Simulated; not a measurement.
Runs of the program on AlFe3. The structure is cubic, space group Fm-3m (No. 225). The conventional cell has a = 5.774 Å, b = 5.774 Å, c = 5.774 Å, α = 90.00°, β = 90.00°, γ = 90.00°. Around Fe (site symmetry -43m) lie 4 Al at 2.50 Å and 4 Fe at 2.50 Å. Fe (site symmetry m-3m) has 8 Fe at 2.50 Å as nearest neighbours. Around Al (site symmetry m-3m) lie 8 Fe at 2.50 Å. The cell comes from a database or a generator and needn't be the stable form of this composition.

| task | level | cutoff (eV) | basis error allowed | pressure (GPa) | moment (μB) |
| --- | --- | --- | --- | --- | --- |
| band structure | r2SCAN | 280 | 0.002 eV/atom | (a) | 7.44 |
| band structure | LDA | 280 | 0.002 eV/atom | -16.7 | 5.90 |
| single point | PBEsol | 302 | 0.001 eV/atom | -9.9 | 6.04 |
| band structure | PBEsol | 280 | 0.002 eV/atom | -9.9 | 6.04 |

Alike in all rows: potentials or basis all-electron LAPW, scalar-relativistic; spin collinear, ferromagnetic start; cell as given; k mesh 8 × 8 × 8; smearing fermi-dirac 0.05 eV.

**Question.** Estimate the missing entries.

**Answer.** (a) 1.1.

Not every run made on this cell is shown here.

Wall times with 4 atoms in the input: PBEsol single point, 20 s; LDA band structure, 28 s; PBEsol band structure, 31 s; r2SCAN band structure, 41 s. They ran on 4 threads of AMD EPYC 7R43 (Zen 3) or Arm Neoverse V1. Each time covers all that its run computed. The hosts were shared with other jobs. The program was a development build.
